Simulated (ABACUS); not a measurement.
## TaS2: single point with PBE

Crystal: TaS2.

```
Ta S
1.0
     1.66881    0.96349    6.32841
    -1.66881    0.96349    6.32841
     0.00000   -1.92698    6.32841
Ta S
1 2
Direct
  0.16365 0.16694 0.16935
  0.43277 0.41370 0.41052
  0.57900 0.56938 0.59627
```

The cell comes from a database or a generator and needn't be the stable form of this composition.

The cell isn't the ideal one: atoms moved at random, drawn with an rms of 0.05 Å.

- Program: ABACUS 3.10.1
- Task: single point
- Functional: PBE
- Potentials or basis: PseudoDojo NC SR 0.4.1 PBE standard
- Cutoff: 789 eV
- Density cutoff: 3157 eV
- Basis: plane waves
- k mesh: 9 × 9 × 9
- Occupations: fermi-dirac, width 0.05 eV
- Spin: no spin polarisation
- Radial cutoff of the potentials (pseudo_rcut): 10 bohr
- SCF threshold on the density: 1e-08
- Max SCF steps: 100
- Eigensolver: dav
- Mixing: broyden
- Mixing share: 0.7
- Symmetry key: 1
- Bands: 17

* Pressure: 2.1 GPa
* Largest force: 0.509 eV/Å
* Band gap on the k mesh: none (metal or under the smearing width)

Forces on the atoms (eV/Å):
```
Ta   0.422 -0.036  0.104
S   -0.274 -0.188 -0.386
S   -0.148  0.223  0.282
```

Stress tensor (GPa, compression positive):
```
1.20 0.40 0.50
0.40 1.29 1.61
0.50 1.61 3.67
```

Levels at points of the mesh, in eV from the Fermi level:
| k point | band 9 | band 10 | band 11 | band 12 | band 13 | band 14 | band 15 | band 16 | band 17 |
| --- | --- | --- | --- | --- | --- | --- | --- | --- | --- |
| (0.00, 0.00, 0.00) | -2.51 | -1.53 | -1.29 | -0.50 | 0.79 | 3.04 | 3.30 | 3.41 | 3.53 |

Run time: 2.5 min on 4 MPI ranks on Intel(R) Xeon(R) Platinum 8488C (Sapphire Rapids), on a shared host, peak memory 0.84 GiB a rank.

The run has no spin-orbit coupling, so splittings on Ta are missing.
